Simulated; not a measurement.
# Fe across functionals

```xyz
2
Lattice="2.4342 0.0000 0.0000 -1.2171 2.1080 0.0000 0.0000 0.0000 3.8419" Properties=species:S:1:pos:R:3 pbc="T T T"
Fe    0.0000    1.4054    0.9605
Fe    1.2171    0.7027    2.8815
```

Atoms are numbered in the order listed.

The conventional cell has a = 2.434 Å, b = 2.434 Å, c = 3.842 Å, α = 90.00°, β = 90.00°, γ = 120.00°. Fe (atom 1) has 12 Fe at 2.38 to 2.43 Å as nearest neighbours.

The cell is the one relaxed in the Materials Project (mp-136), not relaxed further here; entries there can be hypothetical.

Spin polarisation is left out, and whether a magnetic state lies lower isn't shown here.

One fixed cell is solved with several functionals by all-electron LAPW, scalar-relativistically. A positive pressure means that the functional wants a larger cell.

The runs use a Γ-centred 17×17×10 k mesh, Fermi–Dirac smearing of 0.08 eV, basis error target 0.25 meV/atom, no spin polarisation.

| setting | P (GPa) | lowest level at Γ above −25 eV, from the valence-band top or, without a gap, the Fermi level (eV) |
| --- | --- | --- |
| PBE | 10.81 | -9.22 |
| LDA | -10.28 | -9.16 |
| PBEsol | -1.26 | -9.25 |
| r²SCAN | 0.40 | -9.72 |

Timing: 4 timed runs behind this (inputs of 2 atoms) took 25 to 90 s of wall time each, on one thread (processor not recorded). The program was a development build.
